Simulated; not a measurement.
Input and command of a calculation (plane waves; scalar-relativistic PAW potentials unless the input names others):

```yaml
crystal:
  lattice:
    - [2.12334687, 0.0, 0.0]
    - [0.0, 2.12334687, 0.0]
    - [0.0, 0.0, 16.13490051]
  atoms:
    - { symbol: Ti, position: [-0.2126457287, 0.0, 0.5570512097] }
    - { symbol: Al, position: [0.2873581608, 0.5, 0.5556932211] }
    - { symbol: Ti, position: [0.2872576464, 0.0, 0.6205419453] }
    - { symbol: Al, position: [0.7872175825, 0.5, 0.6201656096] }
    - { symbol: Ti, position: [0.787278365, 0.0, 0.6845082845] }
    - { symbol: Al, position: [0.28728038, 0.5, 0.6859181631] }
    - { symbol: Ti, position: [0.2874778933, 0.0, 0.7474132207] }
    - { symbol: Al, position: [0.7874918402, 0.5, 0.7489937508] }
basis:
  ecutwfc: 420
kpoints:
  mp_grid: { grid: [9, 9, 1] }
hamiltonian:
  xc: pbesol
scf:
  occupations: { method: gaussian, width: 0.1 }
  max_iter: 75
output:
  forces: true
  eigenvalues: true
  stress: true
efield:
  axis: 3
  dipole_correction: true
  ramp_width: 0.04
```

```bash
dft run input.yaml --threads 4 --pin off --max-ram 10240MiB --backend cpu --events-out ev --progress --plain --runs-dir out
```

Abridged log:
```
Basis set: ecut = 420 eV, 1409 PW (Γ), exchange–correlation on 30×30×216 points (8 copies of the dense FFT grid, shifted against one another)
Bands: 38, of which v1, the nominal top of the filled ones, is band 30 counted from 1 (29 counted from 0)
Symmetry: 2 space group operations
k-points: 25 of 81 (time reversal used)
SCF iter   1: F=—  HF=-22909.008686 eV  |F-HF|=—  |Δ(HF+E_count)|=         —  Δρ=3.88e0  dr2=4.09e4  ethr=1.77e-3  p=-0.352 e·Å  D=-8.76e-1 V/Å  ΔV_dip=14.13 eV  dr2_dipole=5.17e3  V_vac-E_F(+/−)=137.10/122.96 eV  ⟨swp⟩=93.0  Hψ=50597  notcnv=30  defer=252
efield: sawtooth ramp at fractional position 0.1323 (placed from the atoms, in the widest stretch of the axis that holds none; the zero of the levels goes with the place), width 0.0400; the density the first Hamiltonian is built on has a dipole p = -0.352 e·Å; the dipole correction subtracts the counter field D = -8.76e-1 V/Å, which shifts the + side's vacuum level by +14.13 eV against the − side's; the planar-averaged density in the ramp window peaks in size at 4.9e-2 e/Å³
SCF iter   2: F=—  HF=-27867.281737 eV  |F-HF|=—  |Δ(HF+E_count)|=    4.96e3  Δρ=4.68e0  dr2=3.30e4  ethr=1.77e-3  p=-0.747 e·Å  D=-1.86e0 V/Å  ΔV_dip=29.98 eV  dr2_dipole=1.52e1  V_vac-E_F(+/−)=425.68/395.70 eV  ⟨swp⟩=46.0  Hψ=45367  notcnv=51  defer=186
SCF iter   3: F=—  HF=-18006.078717 eV  |F-HF|=—  |Δ(HF+E_count)|=    9.86e3  Δρ=2.28e0  dr2=2.37e4  ethr=1.77e-3  p=12.846 e·Å  D=3.20e1 V/Å  ΔV_dip=-515.58 eV  dr2_dipole=6.40e3  V_vac-E_F(+/−)=40.38/556.12 eV  ⟨swp⟩=46.0  Hψ=43642  notcnv=64  defer=193
SCF iter   4: F=—  HF=-13090.092721 eV  |F-HF|=—  |Δ(HF+E_count)|=    4.92e3  Δρ=1.57e0  dr2=5.29e3  ethr=1.77e-3  p=4.051 e·Å  D=1.01e1 V/Å  ΔV_dip=-162.58 eV  dr2_dipole=1.68e2  V_vac-E_F(+/−)=97.21/259.82 eV  ⟨swp⟩=30.4  Hψ=27959  notcnv=0  defer=163
SCF iter   5: F=—  HF=-12424.369428 eV  |F-HF|=—  |Δ(HF+E_count)|=    6.66e2  Δρ=9.79e-1  dr2=3.27e3  ethr=1.77e-3  p=4.810 e·Å  D=1.20e1 V/Å  ΔV_dip=-193.07 eV  dr2_dipole=1.02e3  V_vac-E_F(+/−)=33.41/226.51 eV  ⟨swp⟩=25.0  Hψ=16829  notcnv=0  defer=165
SCF iter   6: F=—  HF=-14305.989557 eV  |F-HF|=—  |Δ(HF+E_count)|=    1.88e3  Δρ=2.15e0  dr2=5.80e4  ethr=1.77e-3  p=-3.209 e·Å  D=-7.98e0 V/Å  ΔV_dip=128.79 eV  dr2_dipole=3.95e4  V_vac-E_F(+/−)=99.72/-29.07 eV  ⟨swp⟩=44.9  Hψ=35849  notcnv=22  defer=196  recentre
SCF iter   7: F=—  HF=-12036.205931 eV  |F-HF|=—  |Δ(HF+E_count)|=    2.27e3  Δρ=1.15e0  dr2=5.73e3  ethr=1.77e-3  p=0.734 e·Å  D=1.83e0 V/Å  ΔV_dip=-29.46 eV  dr2_dipole=1.31e3  V_vac-E_F(+/−)=33.85/63.43 eV  ⟨swp⟩=37.9  Hψ=32590  notcnv=3  defer=197
SCF iter   8: F=—  HF=-11783.556315 eV  |F-HF|=—  |Δ(HF+E_count)|=    2.53e2  Δρ=7.27e-1  dr2=1.96e3  ethr=1.77e-3  p=1.716 e·Å  D=4.27e0 V/Å  ΔV_dip=-68.85 eV  dr2_dipole=3.57e2  V_vac-E_F(+/−)=15.37/83.86 eV  ⟨swp⟩=24.5  Hψ=15713  notcnv=0  defer=191
   ...
SCF iter  20: F=—  HF=-11614.968950 eV  |F-HF|=—  |Δ(HF+E_count)|=   7.26e-3  Δρ=3.39e-3  dr2=4.49e-2  ethr=1.20e-4  p=-0.045 e·Å  D=-1.11e-1 V/Å  ΔV_dip=1.80 eV  dr2_dipole=4.26e-2  V_vac-E_F(+/−)=6.18/4.40 eV  ⟨swp⟩=8.7  Hψ=2903  notcnv=0  defer=78
SCF iter  21: F=—  HF=-11614.961653 eV  |F-HF|=—  |Δ(HF+E_count)|=   7.30e-3  Δρ=1.20e-3  dr2=5.42e-3  ethr=7.49e-5  p=-0.019 e·Å  D=-4.75e-2 V/Å  ΔV_dip=0.77 eV  dr2_dipole=6.25e-3  V_vac-E_F(+/−)=5.38/4.62 eV  ⟨swp⟩=10.6  Hψ=2404  notcnv=0  defer=75
SCF iter  22: F=—  HF=-11614.962005 eV  |F-HF|=—  |Δ(HF+E_count)|=   3.52e-4  Δρ=3.60e-4  dr2=2.67e-4  ethr=9.04e-6  p=-0.006 e·Å  D=-1.39e-2 V/Å  ΔV_dip=0.22 eV  dr2_dipole=2.46e-4  V_vac-E_F(+/−)=4.94/4.73 eV  ⟨swp⟩=13.9  Hψ=6489  notcnv=0  defer=67
SCF iter  23: F=—  HF=-11614.962215 eV  |F-HF|=—  |Δ(HF+E_count)|=   2.10e-4  Δρ=1.58e-4  dr2=1.20e-4  ethr=4.44e-7  p=-0.003 e·Å  D=-8.04e-3 V/Å  ΔV_dip=0.13 eV  dr2_dipole=9.49e-5  V_vac-E_F(+/−)=4.86/4.74 eV  ⟨swp⟩=16.0  Hψ=9443  notcnv=1  defer=61
SCF iter  24: F=—  HF=-11614.962433 eV  |F-HF|=—  |Δ(HF+E_count)|=   2.18e-4  Δρ=1.55e-4  dr2=4.92e-5  ethr=2.00e-7  p=0.000 e·Å  D=4.81e-4 V/Å  ΔV_dip=-0.01 eV  dr2_dipole=2.27e-5  V_vac-E_F(+/−)=4.70/4.71 eV  ⟨swp⟩=10.5  Hψ=4118  notcnv=0  defer=61
SCF iter  25: F=—  HF=-11614.962615 eV  |F-HF|=—  |Δ(HF+E_count)|=   1.82e-4  Δρ=2.78e-5  dr2=6.10e-7  ethr=8.19e-8  p=0.001 e·Å  D=1.81e-3 V/Å  ΔV_dip=-0.03 eV  dr2_dipole=3.61e-10  V_vac-E_F(+/−)=4.70/4.72 eV  ⟨swp⟩=8.2  Hψ=3519  notcnv=0  defer=56
SCF iter  26: F=—  HF=-11614.962618 eV  |F-HF|=—  |Δ(HF+E_count)|=   2.59e-6  Δρ=1.24e-5  dr2=3.41e-7  ethr=1.02e-9  p=0.001 e·Å  D=1.88e-3 V/Å  ΔV_dip=-0.03 eV  dr2_dipole=8.54e-8  V_vac-E_F(+/−)=4.69/4.72 eV  ⟨swp⟩=13.7  Hψ=7570  notcnv=0  defer=48
SCF iter  27: F=-11614.962618 eV  HF=-11614.962618 eV  |F-HF|=7.99e-9  |Δ(HF+E_count)|=   1.51e-8  Δρ=4.68e-6  dr2=1.44e-8  ethr=1.67e-10  p=0.001 e·Å  D=1.84e-3 V/Å  ΔV_dip=-0.03 eV  dr2_dipole=1.80e-9  V_vac-E_F(+/−)=4.69/4.72 eV  ⟨swp⟩=140.2  Hψ=40954  notcnv=0
Error: refused after 27 iterations: one_centre_occupation = 2.46e0 (threshold 2.00e0); read on the Al atom at site 5 (counted from 0), in its partial waves of l = 2. The loop had accepted its state. The figure is how many electrons the atom's PAW partial-wave expansion lays in one spin orbital inside its sphere. Of a state that the partial waves describe, at an atom whose sphere does not reach far into another's, it is at most what a level can hold: about one, and more with the corrected tetrahedra; the threshold leaves room over one. Most likely the run has filled a ghost state, a level that  ...
```

Task: The run was meant for a cell not far from equilibrium. What is wrong with this input?

Result: The fault is a lattice far too small (lattice vectors times 0.529). Setting it back cures it. The SCF loop closed, but the program refused the state that it reached. A reference run of the cell with lattice vectors 4.0125 0.0000 0.0000; 0.0000 4.0125 0.0000; 0.0000 0.0000 30.4906 Å and the atoms in their places converged with pressure -1.21 GPa (averaged over a cell that holds vacuum), largest force 0.277 eV/Å, no gap on the mesh.

Time: 41 s on 4 threads of Arm Neoverse V1, on a shared host, peak memory 0.37 GiB.